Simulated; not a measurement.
Crystal: EuNiGe3.

```
CELL_PARAMETERS angstrom
-2.16576 2.16576 4.90648
2.16576 -2.16576 4.90648
2.16576 2.16576 -4.90648
ATOMIC_POSITIONS crystal
Eu 0.00163 0.00163 0.00000
Ge 0.58318 0.58318 0.00000
Ge 0.74737 0.24737 0.50000
Ge 0.24737 0.74737 0.50000
Ni 0.34594 0.34594 0.00000
```

The cell is a database's computed one.

Base run:

- Program: an electronic-structure code
- Functional: PBE
- Potentials or basis: built-in PAW
- Cutoff: 500 eV
- Density cutoff: 2000 eV
- k mesh: 9 × 9 × 9
- Occupations: fermi-dirac, width 0.05 eV
- Spin: collinear spin, ferromagnetic start
- Starting moments: [7.0, 0.0, 0.0, 0.0, 1.0] μB

Its results: band gap on the k mesh none (metal or under the smearing width); pressure 1.8 GPa; net moment 6.75 μB per cell; site moments Eu +6.68; Ge -0.01; Ni -0.02 μB; largest force 0.114 eV/Å.

Task: The run is repeated on the same cell with these changes: functional from PBE to PBEsol; cutoff from 500 eV to 420 eV (not typed: the program's choice for these potentials); hubbard terms from none to Eu f U = 6 eV, Ni d U = 4 eV; hubbard projectors from none to ortho-atomic (the default). What comes out?

Result: Band gap on the k mesh none (metal or under the smearing width); pressure -1.1 GPa; net moment 6.97 μB per cell; site moments Eu +6.88; Ge -0.01; Ni -0.02 μB; largest force 0.105 eV/Å.

Several settings changed at once, so the effect can't be laid on one alone.

Caveats: spin-orbit coupling is left out, which moves the levels of the heavy elements; without U or exact exchange the f levels are misplaced, which can close gaps and shift moments and volumes (some runs); the magnetic or orbital state may not be the lowest (some runs); the PAW data sets come from PBE, with cores solved anew for the run's functional, which leaves a small shift of forces and pressure (some runs).

Wall time of the runs with 5 atoms in the input: PBE single point, 56 s; PBEsol+U band structure, 97 s. They ran on 2 threads of Intel Xeon Platinum 8581C (Emerald Rapids). Launch command: `dft run input.yaml --threads 2 --pin off --max-ram 5120MiB --backend cpu --events-out ev --progress --plain --runs-dir out`. Each time covers all that its run computed. The hosts were shared with other jobs. The program was a development build.
